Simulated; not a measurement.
An input and the part of its output that reports the observables at the nuclei.

The start is an entry of the Crystallography Open Database (COD).

```yaml
crystal:
  lattice:
    - [0.0, 5.0355, 5.0355]
    - [5.0355, 0.0, 5.0355]
    - [5.0355, 5.0355, 0.0]
  atoms:
    - { symbol: Na, position: [0.7768, 0.2232, 0.2232] }
    - { symbol: Na, position: [0.2232, 0.7768, 0.2232] }
    - { symbol: Na, position: [0.2232, 0.7768, 0.7768] }
    - { symbol: Na, position: [0.7768, 0.2232, 0.7768] }
    - { symbol: Na, position: [0.2232, 0.2232, 0.7768] }
    - { symbol: Na, position: [0.7768, 0.7768, 0.2232] }
    - { symbol: S, position: [0.25, 0.25, 0.25] }
    - { symbol: S, position: [0.75, 0.75, 0.75] }
    - { symbol: Cl, position: [0.5, 0.5, 0.5] }
    - { symbol: O, position: [0.1655, 0.1655, 0.1655] }
    - { symbol: O, position: [0.4965, 0.8345, 0.8345] }
    - { symbol: O, position: [0.1655, 0.1655, 0.5035] }
    - { symbol: O, position: [0.8345, 0.4965, 0.8345] }
    - { symbol: O, position: [0.5035, 0.1655, 0.1655] }
    - { symbol: O, position: [0.8345, 0.8345, 0.8345] }
    - { symbol: O, position: [0.1655, 0.5035, 0.1655] }
    - { symbol: O, position: [0.8345, 0.8345, 0.4965] }
    - { symbol: F, position: [0.0, 0.0, 0.0] }
kpoints:
  mp_grid: { grid: [4, 4, 4] }
scf:
  occupations: { method: fermi_dirac, width: 0.02 }
hamiltonian:
  xc: pbe
  pseudopotentials: { kind: paw }
output:
  forces: true
  stress: true
  populations: true
  efg:
    quadrupole_moments_barn: { Na: 0.104, S: -0.0694, Cl: -0.08112, O: -0.02558 }
    contact_densities: true
relax:
  f_tol: 0.02
  max_steps: 60
```

```sh
dft run input.yaml --threads 1 --pin off --max-ram 2560MiB --backend cpu --events-out ev --progress --plain --runs-dir out
```

The run relaxes the ions first, and the block belongs to the relaxed positions.

Of the output, the block on the nuclei alone is shown; the set-up, the SCF iterations, energies, forces and stress are cut. One atom of each set with nearly equal values is shown.

```
--- PAW observables at the nuclei: V_zz in 10²¹ V/m², potentials from the cell's mean, atoms counted from 1 ---
  atom   1  Na V_zz =    -0.142376   η = 0.0000   by run symmetry: allowed   C_q = -0.3580 MHz
            electrostatic potential = -976.709874 V   contact ρ = 5904.230138 e/Å³
  atom   7  S  V_zz =    -0.000000   η = 0.0000   by run symmetry: forbidden   C_q = +0.0000 MHz
            electrostatic potential = -1623.003883 V   contact ρ = 19755.083525 e/Å³
  atom   9  Cl V_zz =    +0.000000   η = 0.0000   by run symmetry: forbidden   C_q = -0.0000 MHz
            electrostatic potential = -1773.046051 V   contact ρ = 24092.494744 e/Å³
  atom  10  O  V_zz =   +13.544317   η = 0.0000   by run symmetry: allowed   C_q = -8.3775 MHz
            electrostatic potential = -618.441161 V   contact ρ = 2157.557816 e/Å³
  atom  18  F  V_zz =    -0.000000   η = 0.0000   by run symmetry: forbidden
            electrostatic potential = -736.267051 V   contact ρ = 3125.756194 e/Å³
```

The relaxation (4 steps) took 32 s of wall time (32 s of CPU time) and 0.59 GiB at its peak, on 1 thread of Arm Neoverse V2 (aarch64; 8 cores open to the job, memory cap 2.5 GiB, no GPU), a shared host with a load of 0.6 a core.
